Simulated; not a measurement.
Runs of the program on NbC (Niobocarbide). Symmetry: Fm-3m, No. 225, cubic system. The conventional cell has a = 4.469 Å, b = 4.469 Å, c = 4.469 Å, α = 90.00°, β = 90.00°, γ = 90.00°. Nb (site symmetry m-3m) has 6 C at 2.23 Å as nearest neighbours. Around C (site symmetry m-3m) lie 6 Nb at 2.23 Å.

| task | level | spin | cell | k mesh | points for each segment of the path | atoms under strain | mesh quality | gap on the mesh (eV) | pressure (GPa) |
| --- | --- | --- | --- | --- | --- | --- | --- | --- | --- |
| single point | HSE06 | SOC, no magnetisation | as given | 4 × 4 × 4 | - | - | coarse | none | (b) |
| band structure | HSEsol | off | as given | 5 × 5 × 5 | 4 | - | coarse | none | -8.3 |
| elastic constants | PBE | off | as given | 7 × 7 × 7 | - | relaxed | not flagged | none | (a) |
| elastic constants | LDA | off | as given | 7 × 7 × 7 | - | relaxed | not flagged | none | -8.9 |
| band structure | HSE03 | off | as given | 5 × 5 × 5 | 4 | - | coarse | none | -3.2 |
| relaxation of cell and atoms | HSE03 | off | relaxed | 5 × 5 × 5 | - | - | coarse | none | 0.0 |

Alike in all rows: potentials or basis built-in PAW; cutoff (eV) 420; smearing fermi-dirac 0.05 eV.

Question: Estimate the missing entries.

Answer: (a) 3.3; (b) -2.3.

Caveats: some runs use coarse meshes; the PAW data sets come from PBE, with cores solved anew for the run's functional, which leaves a small shift of forces and pressure (some runs); the thresholds are loose for stress (some runs); the cell is more than 3 GPa from zero pressure, which shifts response properties (some runs); elastic constants of metals need much finer meshes, so these are rough (some runs); the plane-wave basis is chosen anew once the cell has moved, so the energies of steps on either side of that aren't comparable (some runs).

A k mesh can miss the band edges, and rows without SOC leave out spin-orbit coupling on Nb.

A gap of «none» marks a metal or a gap under the smearing width.

Wall times with 2 atoms in the input: LDA elastic-constant run, 2.9 s; PBE elastic-constant run, 3.1 s; HSE03 cell relaxation, 18 s; HSE06 single point with spin-orbit coupling, 21 s; HSEsol band structure, 51 s; HSE03 band structure, 63 s. They ran on 2 threads of Arm Neoverse V1 or Arm Neoverse V2. Launch command: `dft run input.yaml --threads 2 --pin off --max-ram 5632MiB --backend cpu --events-out ev --progress --plain --runs-dir out`. Each time covers all that its run computed. The hosts were shared with other jobs. The program was a development build.
